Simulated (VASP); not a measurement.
# HfS2 (P-3m1) in VASP: notebook, part 3 of 3

VASP 6.6.1.

### Step 6. Band structure, LDA, spin-orbit coupling, no magnetisation

POSCAR

```
HfS2
1.0
    3.6396641800      0.0000000000      0.0000000000
   -1.8198320900      3.1520416411      0.0000000000
    0.0000000000      0.0000000000      6.0555624700
Hf S
1 2
Direct
    0.0000000000      0.0000000000      0.0000000000
    0.3333333333      0.6666666667      0.2360479500
    0.6666666667      0.3333333333      0.7639520500
```

INCAR.step1

```
SYSTEM = HfS2
  PREC = Accurate
  ENCUT = 520
  EDIFF = 1E-7
  ISMEAR = -1
  SIGMA = 0.05
  LREAL = .False.
  LASPH = .True.
  NELM = 80
  ALGO = Fast
  ISIF = 2
  LWAVE = .False.
  LCHARG = .True.
  MAGMOM = 0 0 0 0 0 0 0 0 0
  LORBIT = 11
  LSORBIT = .True.
  GGA_COMPAT = .False.
  LMAXMIX = 4
  GGA = CA
```

KPOINTS.step1

```
regular mesh
0
Gamma
  6 6 4
  0 0 0
```

INCAR.step2

```
SYSTEM = HfS2
  PREC = Accurate
  ENCUT = 520
  EDIFF = 1E-7
  ISMEAR = 0
  SIGMA = 0.05
  LREAL = .False.
  LASPH = .True.
  NELM = 80
  ALGO = Fast
  ISIF = 2
  LWAVE = .False.
  LCHARG = .False.
  MAGMOM = 0 0 0 0 0 0 0 0 0
  LORBIT = 11
  LSORBIT = .True.
  GGA_COMPAT = .False.
  LMAXMIX = 4
  GGA = CA
  ICHARG = 11
```

KPOINTS.step2

```
path GMKGALHA,LM,KH
20
line-mode
reciprocal
 0.0000000000  0.0000000000  0.0000000000  G
 0.5000000000  0.0000000000  0.0000000000  M

 0.5000000000  0.0000000000  0.0000000000  M
 0.3333333333  0.3333333333  0.0000000000  K

 0.3333333333  0.3333333333  0.0000000000  K
 0.0000000000  0.0000000000  0.0000000000  G

 0.0000000000  0.0000000000  0.0000000000  G
 0.0000000000  0.0000000000  0.5000000000  A

 0.0000000000  0.0000000000  0.5000000000  A
 0.5000000000  0.0000000000  0.5000000000  L

 0.5000000000  0.0000000000  0.5000000000  L
 0.3333333333  0.3333333333  0.5000000000  H

 0.3333333333  0.3333333333  0.5000000000  H
 0.0000000000  0.0000000000  0.5000000000  A

 0.5000000000  0.0000000000  0.5000000000  L
 0.5000000000  0.0000000000  0.0000000000  M

 0.3333333333  0.3333333333  0.0000000000  K
 0.3333333333  0.3333333333  0.5000000000  H
```

Potentials or basis: VASP PAW LDA potentials, release 64 (Hf_pv, S).

Started as:

```bash
$ cat potpaw_LDA.64/Hf_pv/POTCAR potpaw_LDA.64/S/POTCAR > POTCAR
$ cp INCAR.step1 INCAR
$ cp KPOINTS.step1 KPOINTS
$ mpirun -np 1 vasp_ncl > vasp.out
$ cp INCAR.step2 INCAR
$ cp KPOINTS.step2 KPOINTS
$ mpirun -np 1 vasp_ncl > vasp.out
```

OUTCAR:

```text
SYSTEM = HfS2
   PREC = Accurate
   ENCUT = 520
   EDIFF = 1E-7
   ISMEAR = 0
   LREAL = .False.
   LASPH = .True.
   NELM = 80
   ISIF = 2
   LORBIT = 11
   LSORBIT = .True.
   GGA = CA
   ICHARG = 11

 ion  position               nearest neighbor table
   1  0.000  0.000  0.000-   2 2.54   3 2.54   2 2.54   3 2.54   3 2.54   2 2.54
   2  0.333  0.667  0.236-   1 2.54   1 2.54   1 2.54
   3  0.667  0.333  0.764-   1 2.54   1 2.54   1 2.54

  LATTYP: Found a hexagonal cell.
 ALAT       =     3.6396641800
 C/A-ratio  =     1.6637695596

  Lattice vectors:

 A1 = (   3.6396641800,   0.0000000000,   0.0000000000)
 A2 = (  -1.8198320900,   3.1520416411,   0.0000000000)
 A3 = (   0.0000000000,   0.0000000000,   6.0555624700)

Analysis of symmetry for initial positions (statically):
=====================================================================
 Subroutine PRICEL returns:
 Original cell was already a primitive cell.

 Routine SETGRP: Setting up the symmetry group for a
 hexagonal supercell.

 Subroutine GETGRP returns: Found 12 space group operations
 (whereof 12 operations were pure point group operations)
 out of a pool of 24 trial point group operations.

[... 1018 lines left out ...]
    -0.0054188    -0.0014188     0.0000000    -0.0014188     0.0000000
 l=   3
     0.0000000     0.0000000     0.0000000     0.0000000     0.0000000     0.0000000     0.0000000
     0.0000000     0.0000000     0.0000000     0.0000000     0.0000000     0.0000000     0.0000000
     0.0000000     0.0000000     0.0000000     0.0000000     0.0000000     0.0000000     0.0000000
     0.0000000     0.0000000     0.0000000     0.0000000     0.0000000     0.0000000     0.0000000
[... 29 lines left out ...]
 l=   2
     0.0000000     0.0000000     0.0000000     0.0000000     0.0000000
     0.0000000     0.0000000     0.0000000     0.0000000     0.0000000
     0.0000000     0.0000000     0.0000000     0.0000000     0.0000000
     0.0000000     0.0000000     0.0000000     0.0000000     0.0000000
     0.0000000     0.0000000     0.0000000     0.0000000     0.0000000
 l=   3
     0.0000000     0.0000000     0.0000000     0.0000000     0.0000000     0.0000000     0.0000000
     0.0000000     0.0000000     0.0000000     0.0000000     0.0000000     0.0000000     0.0000000
     0.0000000     0.0000000     0.0000000     0.0000000     0.0000000     0.0000000     0.0000000
     0.0000000     0.0000000     0.0000000     0.0000000     0.0000000     0.0000000     0.0000000
     0.0000000     0.0000000     0.0000000     0.0000000     0.0000000     0.0000000     0.0000000
     0.0000000     0.0000000     0.0000000     0.0000000     0.0000000     0.0000000     0.0000000
     0.0000000     0.0000000     0.0000000     0.0000000     0.0000000     0.0000000     0.0000000

 total charge

# of ion       s       p       d       tot
------------------------------------------
    1        0.305   6.575   1.429   8.310
    2        1.333   2.459   0.000   3.792
    3        1.333   2.459   0.000   3.792
--------------------------------------------------
tot          2.971  11.494   1.429  15.895

 magnetization (x)

# of ion       s       p       d       tot
------------------------------------------
    1       -0.000   0.000   0.000   0.000
    2        0.000   0.000   0.000   0.000
    3       -0.000   0.000   0.000   0.000
--------------------------------------------------
tot         -0.000   0.000   0.000   0.000

 magnetization (y)

# of ion       s       p       d       tot
------------------------------------------
    1        0.000   0.000   0.000   0.000
    2        0.000   0.000   0.000   0.000
    3       -0.000  -0.000   0.000  -0.000
--------------------------------------------------
tot          0.000   0.000   0.000   0.000

 magnetization (z)

# of ion       s       p       d       tot
------------------------------------------
    1        0.000   0.000   0.000   0.000
    2        0.000   0.000   0.000   0.000
    3        0.000   0.000   0.000   0.000
--------------------------------------------------
tot          0.000   0.000   0.000   0.000
```

OUTCAR.step1:

```text
SYSTEM = HfS2
   PREC = Accurate
   ENCUT = 520
   EDIFF = 1E-7
   ISMEAR = -1
   LREAL = .False.
   LASPH = .True.
   NELM = 80
   ISIF = 2
   LORBIT = 11
   LSORBIT = .True.
   GGA = CA
[... 1129 lines left out ...]
------------------------------------------
    1        0.000  -0.000  -0.000  -0.000
    2        0.000   0.000   0.000   0.000
    3        0.000   0.000   0.000   0.000
--------------------------------------------------
tot          0.000   0.000  -0.000   0.000

 magnetization (z)

# of ion       s       p       d       tot
------------------------------------------
    1       -0.000   0.000   0.000  -0.000
    2        0.000   0.000   0.000   0.000
    3        0.000   0.000   0.000   0.000
--------------------------------------------------
tot         -0.000   0.000   0.000  -0.000
```

OSZICAR.step1:

```text
N       E                     dE             d eps       ncg     rms          rms(c)
DAV:   1     0.112485339161E+03    0.11249E+03   -0.10732E+04  1464   0.131E+03
DAV:   2    -0.184749362369E+02   -0.13096E+03   -0.12635E+03  1810   0.292E+02
DAV:   3    -0.271575609095E+02   -0.86826E+01   -0.86018E+01  1820   0.631E+01
DAV:   4    -0.273331399811E+02   -0.17558E+00   -0.17526E+00  1884   0.101E+01
[... 12 lines left out ...]
RMM:  17    -0.254720736092E+02   -0.25244E-05   -0.21679E-05  1773   0.267E-02    0.324E-02
RMM:  18    -0.254720719396E+02    0.16696E-05   -0.23956E-06  1692   0.121E-02    0.265E-02
RMM:  19    -0.254720715491E+02    0.39053E-06   -0.92561E-06  1893   0.148E-02    0.481E-03
RMM:  20    -0.254720713383E+02    0.21074E-06   -0.56227E-07  1593   0.553E-03    0.674E-03
RMM:  21    -0.254720712663E+02    0.72017E-07   -0.13946E-07  1368   0.212E-03
   1 F= -.25472071E+02 E0= -.25472069E+02  d E =-.359426E-05  mag=    -0.0000     0.0000     0.0000
```

Run time: 13 min. Hardware: 1 thread of Intel Xeon Platinum 8488C (Sapphire Rapids), shared host; peak memory 0.61 GiB.

Caveat: the log is that of the step along the path at fixed density, whose energy, stress, charges and moments have no meaning.

### Step 7. For comparison

An earlier run on the cell as given: functional PBEsol; potentials or basis VASP PAW PBE potentials, release 64 (Hf_pv, S); cutoff 520 eV; k mesh 8 × 8 × 5; occupations fermi-dirac, width 0.05 eV; no spin polarisation.

* Pressure: -1.9 GPa
* Largest force: 0.067 eV/Å
* Band gap on the k mesh: 1.13 eV, indirect (least direct gap 1.85 eV)

### Step 8. The runs side by side

| task | level | potentials or basis | spin | cell | k mesh | cutoff (eV) | ladder | gap on the mesh (eV) | pressure (GPa) | largest force (eV/Å) |
| --- | --- | --- | --- | --- | --- | --- | --- | --- | --- | --- |
| phonons | PBEsol | VASP PAW PBE potentials, release 64 (Hf_pv, S) | off | relaxed | 6 × 6 × 4 | 600 | - | - | - | - |
| band structure | PBE | VASP PAW PBE potentials, release 64 (Hf_pv, S) | off | as given | 8 × 8 × 5 | 520 | - | 1.22 | - | - |
| band structure | PBE | VASP PAW PBE potentials, release 64 (Hf_pv, S) | SOC, no magnetisation | as given | 6 × 6 × 4 | 520 | - | - | 1.4 | 0.14 |
| band structure | LDA | VASP PAW LDA potentials, release 64 (Hf_pv, S) | off | as given | 8 × 8 × 5 | 520 | - | 1.06 | -4.2 | 0.25 |
| band structure | LDA | VASP PAW LDA potentials, release 64 (Hf_pv, S) | SOC, no magnetisation | as given | 6 × 6 × 4 | 520 | - | - | - | - |
| single point | PBEsol | VASP PAW PBE potentials, release 64 (Hf_pv, S) | off | as given | 8 × 8 × 5 | 520 | free | 1.13 | -1.9 | 0.07 |

Alike in all rows: smearing fermi-dirac 0.05 eV.

Caveats: this functional lacks dispersion, which binds the layers, so the pressure and a relaxed spacing across them are unreliable (some runs); spin-orbit coupling is left out, which moves the levels of the heavy elements (some runs); the PAW data sets were made with another functional, which shifts forces and pressure a little (some runs); an odd mesh through Γ misses points on the zone boundary, where band edges often lie (some runs).

Absolute energies hang on the potentials; compare differences alone.

### Step 9. Comparison with measurements

Step 3. A measured gap of HfS2 is 1.96 eV (indirect; quoted in “Stress-Tuned Optical Transitions in Layered 1T-MX2 (M= Hf, Zr, Sn; X= S, Se) Crystals”, 2022, arxiv:2210.12074); the calculated 1.20 eV misses it by -0.76 eV. Spin-orbit coupling on Hf is left out. The value is that of PBE, without temperature or zero-point motion. Semilocal functionals fall short of measured gaps as a rule. The cell is a database's relaxed one, not the measured one, which moves gaps too.

Step 5. A measured gap of HfS2 is 1.96 eV (indirect; quoted in “Stress-Tuned Optical Transitions in Layered 1T-MX2 (M= Hf, Zr, Sn; X= S, Se) Crystals”, 2022, arxiv:2210.12074); the calculated 1.03 eV misses it by -0.93 eV. Spin-orbit coupling on Hf is left out. The value is that of LDA, without temperature or zero-point motion. Semilocal functionals fall short of measured gaps as a rule. The cell is a database's relaxed one, not the measured one, which moves gaps too.
